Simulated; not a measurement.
# Co: the effect of functional

Crystal: Co.

```
Co
1.0
     2.45398    0.00000    0.00000
    -1.22699    2.12521    0.00000
     0.00000    0.00000    8.03395
Co
4
Cartesian
  1.2270 0.7084 6.0255
  0.0000 0.0000 4.0170
  0.0000 1.4168 2.0085
  0.0000 0.0000 0.0000
```

The cell isn't the ideal one: volume scaled by 0.98.

Alike in all runs:

```yaml
Program: an electronic-structure code
Task: single point
Potentials_or_basis: all-electron LAPW, scalar-relativistic
Cutoff: 295 eV (chosen from the basis error)
Basis_error_allowed: 0.002 eV/atom
k_mesh: 12 × 12 × 4
Occupations: fermi-dirac, width 0.05 eV
Spin: collinear spin, ferromagnetic start
Starting_moments: "[2.0, 2.0, 2.0, 2.0] μB"
```

```csv
functional,pressure (GPa),moment (μB)
LDA,?,?
PBEsol,-1.4,6.49
r2SCAN,4.8,7.06
```

Question: What does the run with functional LDA give?

Answer: Pressure -10.8 GPa; moment 6.24 μB.

Runs at the PBE level aren't shown here.

Wall times with 4 atoms in the input: LDA single point, 21 s; PBEsol single point, 26 s; r2SCAN single point, 40 s. They ran on 4 threads of Intel Xeon Platinum 8375C (Ice Lake). This isn't a like-for-like benchmark. The hosts were shared with other jobs. The program was a development build.
